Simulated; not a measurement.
# KAu5: further runs on the relaxed cell

The task here is to estimate one member of a computed series from the others.

Program: an electronic-structure code. Level of theory: DFT PBE, scalar-relativistic, plane waves, PAW. These are calculated values, not measurements.

1 further run of the same task is left out (set aside as unsound or not needed).

### The starting structure

The structure is hexagonal, space group P6/mmm (No. 191). The conventional cell has a = 5.821 Å, b = 5.821 Å, c = 4.524 Å, α = 90.00°, β = 90.00°, γ = 120.00°. K (site symmetry 6/mmm) is surrounded by 18 Au at 3.36 to 3.69 Å. Au (site symmetry mmm) has 8 Au at 2.82 to 2.91 Å as nearest neighbours. Au (site symmetry -6m2) is surrounded by 6 Au at 2.82 Å.

Structure file:

```xyz
6
Lattice="5.8210 0.0000 0.0000 -2.9105 5.0412 0.0000 0.0000 0.0000 4.5243" Properties=species:S:1:pos:R:3 pbc="T T T"
K     0.0000    0.0000    0.0000
Au    2.9105    0.0000    2.2622
Au    1.4553    2.5206    2.2622
Au   -1.4553    2.5206    2.2622
Au    0.0000    3.3608    0.0000
Au    2.9105    1.6804    0.0000
```

It is the result of an earlier relaxation at this level (volume 22.13 Å³/atom; gap on the mesh: none (metal)).

The first run:

Contents of input.yaml:

```yaml
crystal:
  lattice:
    - [5.7622328506, 0.0, 0.0]
    - [-2.8811164253, 4.9902400311, 0.0]
    - [0.0, 0.0, 4.4786068296]
  atoms:
    - { symbol: K, position: [0.0, 0.0, 0.0] }
    - { symbol: Au, position: [0.5, 0.0, 0.5] }
    - { symbol: Au, position: [0.5, 0.5, 0.5] }
    - { symbol: Au, position: [0.0, 0.5, 0.5] }
    - { symbol: Au, position: [0.3333333333, 0.6666666667, 0.0] }
    - { symbol: Au, position: [0.6666666667, 0.3333333333, 0.0] }
basis:
  ecutwfc: 420
kpoints:
  mp_grid: { grid: [9, 9, 8] }
hamiltonian:
  xc: pbe
scf:
  occupations: { method: gaussian, width: 0.1 }
output:
  forces: true
  stress: true
  eigenvalues: true
relax:
  adjacent_minimum: "off"
  f_tol: 0.01
  max_steps: 30
  cell: { stress_tol: 0.1, fix: [volume] }
```

Among the steps run: The cell scaled to 0.97 of its volume; Volume × 1.03; Volume × 0.94; Volume × 1.06; Point at V/V0 = 0.91; The cell scaled to 1.10 of its volume; The cell scaled to 0.88 of its volume.

One of the session's tables, all rows but one given; the rest of the session is left out.

It belongs to the step «Energy against volume». 

```
volume (Å³/atom)  energy above the lowest point (meV/atom)  pressure (GPa)
          19.472                                      99.2           14.04
          20.136                                      51.2            9.34
          20.800                                      20.8            5.51
          21.464                                         ?               ?
          22.127                                       0.0           -0.01
          22.791                                       4.1           -1.85
          23.455                                      15.0           -3.37
          24.340                                      38.0           -4.89
```

Estimate the missing values for volume (Å³/atom) = 21.464.

Worked estimate for «energy above the lowest point (meV/atom)». A straight line through the neighbours (20.800, 20.8) and (22.127, 0.0) gives 20.8 + (0.0 − 20.8) × (21.464 − 20.800) / (22.127 − 20.800) = 10.4; a parabola fitted to 4 rows on both sides gives 4.6.

As computed: energy above the lowest point (meV/atom): 4.7; pressure (GPa): 2.44. In «energy above the lowest point (meV/atom)» the line misses by +5.7 and the parabola by -0.1.

Wall time of the runs with 6 atoms in the input, where recorded: PBE fixed-volume relaxation (7 runs), 79 s to 2 min each on one thread (processor not recorded); PBE cell relaxation, 2.7 min on one thread of Arm Neoverse V2. Launch command of the longest: `dft run input.yaml --threads 1 --pin off --max-ram 2560MiB --backend cpu --events-out ev --progress --plain --runs-dir out`. Each time covers all that its run computed. Some hosts were shared, and the program was a development build.
